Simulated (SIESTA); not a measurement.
Runs of SIESTA 5.4.2 on GaAs. The structure is cubic, space group F-43m (No. 216). The conventional cell has a = 5.654 Å, b = 5.654 Å, c = 5.654 Å, α = 90.00°, β = 90.00°, γ = 90.00°. As (site symmetry -43m) has 4 Ga at 2.45 Å as nearest neighbours. Around Ga (site symmetry -43m) lie 4 As at 2.45 Å. 

| task | level | potentials or basis | cell | k mesh | wannier functions | bands left out below | projections | wannier mesh | gap on the mesh (eV) | pressure (GPa) | V0 of scaled cells (Å³/atom) | B0 (GPa) |
| --- | --- | --- | --- | --- | --- | --- | --- | --- | --- | --- | --- | --- |
| Wannier functions | LDA | PseudoDojo 0.4 standard (LDA files), DZP (energy shift 0.003 Ry; two zetas on semicore shells) | cell strained at random at fixed volume | 6 × 6 × 6 | 14 | 0 | ["As:d", "As:s", "As:p", "Ga:d"] | 5 × 5 × 5 | 0.23 | -1.4 | - | - |
| equation of state | LDA | PseudoDojo 0.4 standard (LDA files), DZP (energy shift 0.003 Ry; two zetas on semicore shells) | as given | 8 × 8 × 8 | - | - | - | - | - | - | (b) | 78 |
| single point | PBEsol | PseudoDojo 0.4 standard (PBEsol files), DZP (energy shift 0.003 Ry; two zetas on semicore shells) | as given | 8 × 8 × 8 | - | - | - | - | 0.59 | 0.9 | - | - |
| band structure | LDA | PseudoDojo 0.4 standard (LDA files), DZP (energy shift 0.003 Ry; two zetas on semicore shells) | as given | 8 × 8 × 8 | - | - | - | - | 0.42 | -1.4 | - | - |
| band structure | PBEsol | PseudoDojo 0.4 standard (PBEsol files), DZP (energy shift 0.003 Ry; two zetas on semicore shells) | as given | 8 × 8 × 8 | - | - | - | - | 0.59 | 0.9 | - | - |
| equation of state | PBEsol | PseudoDojo 0.4 standard (PBEsol files), DZP (energy shift 0.003 Ry; two zetas on semicore shells) | as given | 8 × 8 × 8 | - | - | - | - | - | - | 22.86 | (a) |

Alike in all rows: no spin polarisation; smearing fermi-dirac 0.05 eV; grid cutoff 800 Ry; energy shift 0.003 Ry.

**Question.** Estimate the missing entries.

**Answer.** (a) 73; (b) 22.16.

Caveats: the basis of atomic orbitals isn't converged, which shifts pressures, moduli and gaps.

A k mesh can miss the band edges, and the runs leave out spin-orbit coupling on As, Ga.

Time and hardware: 6 timed runs behind this (inputs of 2 atoms) took 68 s to 8 min of wall time each (median 86 s), on one thread of Arm Neoverse V2. Among them: LDA band structure, 68 s; PBEsol band structure, 71 s; PBEsol single point, 76 s; LDA equation of state, 7.6 min; PBEsol equation of state, 8 min. This isn't a like-for-like benchmark. The hosts were shared with other jobs, which can slow a run.
